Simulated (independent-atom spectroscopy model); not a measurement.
Simulated ion backscattering from a thin film (Rutherford cross sections with L'Ecuyer screening, mean atomic weights, no energy loss or resonances); ideal resolution, and atoms about as light as the ion give no peak. Conditions: 1 MeV ⁴He ions, scattering angle 160°.

Q: Which composition gives this spectrum?

```
energy (keV)  relative intensity
         505                 4.3
         671                13.3
         885               100.0
```

In this model the signal per atom, relative to the largest, is 0.0430 for the peak at 505, 0.133 for the peak at 671, 1.00 for the peak at 885.

A. K₂NaTe₂
B. K₂Na₂Te₃
C. K₂Na₂Te
D. KNaTe

A: D. Assignments: 505 Na, 671 K, 885 Te. Intensity over signal per atom gives Na 4.3/0.0430 ≈ 100, K 13.3/0.133 ≈ 100, Te 100.0/1.00 ≈ 100, in the ratio 1 : 1 : 1.
